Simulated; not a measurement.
# KCrO2 (R-3m): exchange couplings and spin waves

Aim: map the magnet KCrO2 (R-3m) on a Heisenberg model by the force theorem, and read spin waves, ordering temperature and anisotropy.

Method: DFT PBEsol+U (U_eff = 1.7 eV on Cr 3d), scalar-relativistic, plane waves, PAW.

## 1. The starting structure

Symmetry: R-3m, No. 166, trigonal system. Conventional cell: a = 3.065 Å, b = 3.065 Å, c = 17.656 Å, α = 90.00°, β = 90.00°, γ = 120.00°. K (site symmetry -3m) is surrounded by 6 O at 2.63 Å. Around Cr (site symmetry -3m) lie 6 O at 2.03 Å. O (site symmetry 3m) has 3 Cr at 2.03 Å and 3 K at 2.63 Å as nearest neighbours.

Structure file:

```
CELL_PARAMETERS angstrom
1.53229 0.88467 5.88522
-1.53229 0.88467 5.88522
0.00000 -1.76933 5.88522
ATOMIC_POSITIONS crystal
K 0.00000 0.00000 0.00000
Cr 0.50000 0.50000 0.50000
O 0.22326 0.22326 0.22326
O 0.77674 0.77674 0.77674
```

Origin of the cell: volume kept, shape and atoms relaxed. At PBEsol+U (U_eff = 1.7 eV on Cr 3d), an earlier run found -0.94 GPa for this cell of 11.967 Å³/atom (10×10×10 mesh), mesh gap 2.12 eV, moments in the atoms' spheres Cr 2.48 μB.

## 2. Exchange couplings, spin waves and anisotropy by the force theorem

File input.yaml:

```yaml
crystal:
  lattice:
    - [1.5322852934, 0.8846653266, 5.8852198437]
    - [-1.5322852934, 0.8846653266, 5.8852198437]
    - [0.0, -1.7693306533, 5.8852198437]
  atoms:
    - { symbol: K, position: [0.0, 0.0, 0.0] }
    - { symbol: Cr, position: [0.5, 0.5, 0.5], spin: 2.73 }
    - { symbol: O, position: [0.2232636193, 0.2232636193, 0.2232636193] }
    - { symbol: O, position: [0.7767363807, 0.7767363807, 0.7767363807] }
basis:
  ecutwfc: 420
  ecutrho_ratio: 4
kpoints:
  mp_grid: { grid: [8, 8, 8] }
  band_path:
    path:
      - [[0.0, 0.0, 0.0], [0.5, 0.5, 0.5], [0.8182693, 0.1817307, 0.5]]
      - [[0.5, -0.1817307, 0.1817307], [0.5, 0.0, 0.0], [0.0, 0.0, 0.0], [0.34086535, -0.34086535, 0.0]]
      - [[0.65913465, 0.0, 0.34086535], [0.5, 0.0, 0.5], [0.0, 0.0, 0.0]]
    npoints: 6
hamiltonian:
  xc: pbesol
  hubbard: { sites: [{ species: Cr, l: d, u_eff: 1.7 }] }
scf:
  occupations: { method: gaussian, width: 0.05 }
  lower_state_search: "off"
output:
  forces: true
  stress: true
  eigenvalues: true
  populations: true
  hubbard: { sites: [{ species: Cr, l: d }] }
  eigenstates:
    nscf_kmesh: { grid: [8, 8, 8] }
    top_band: c40
    exchange_couplings: { magnetic: [{ site: 1 }] }
    magnetocrystalline_anisotropy: {}
magnetization:
  spin_polarized: true
checkpoint:
  read: start.run
  write: ck
  compress: false
  write_wavefunctions: false
  write_every: 100000
```

It reads its starting density from start.run, saved by an earlier run on this cell.

Command:

```
dft run input.yaml --threads 4 --pin off --max-ram 9216MiB --backend cpu --events-out ev --progress --plain --runs-dir out
```

Before running it: what results should come out? Wanted: strongest shell; highest spin wave on the path; mean-field ordering temperature; easy direction; anisotropy energy.

As calculated:

```
                       quantity                               value
                strongest shell  Cr–Cr at 3.06 Å, J = 0.575 meV × 6
  highest spin wave on the path                             6.0 meV
mean-field ordering temperature    18 K at q = (0.38, -0.50, -0.38)
                 easy direction                  (0.00, 0.00, 1.00)
              anisotropy energy                      0.163 meV/cell
```

**Reading.** The shell that weighs most is Cr–Cr at 3.06 Å and favours parallel moments. A spin-wave branch goes negative, so this collinear order is unstable against turning the moments. Mean-field theory leaves out fluctuations and tends to put the ordering too high. The program gives no random-phase temperature (state not lowest). The couplings belong to the order typed, which need not be the compound's real one. The easy direction is (0.00, 0.00, 1.00), 0.163 meV per cell under the hardest one tried. With a Hubbard U or exact exchange the result depends on the state in which the open shell ends, and a lower one can't be excluded.

Of two timed runs behind this (inputs of 4 atoms), the shorter needed 28 s of wall time and the longer 94 s, on 4 threads of Intel Xeon at 2.7 GHz. For example: PBEsol+U fixed-volume relaxation, 28 s. The hosts were shared, and the program was a development build.
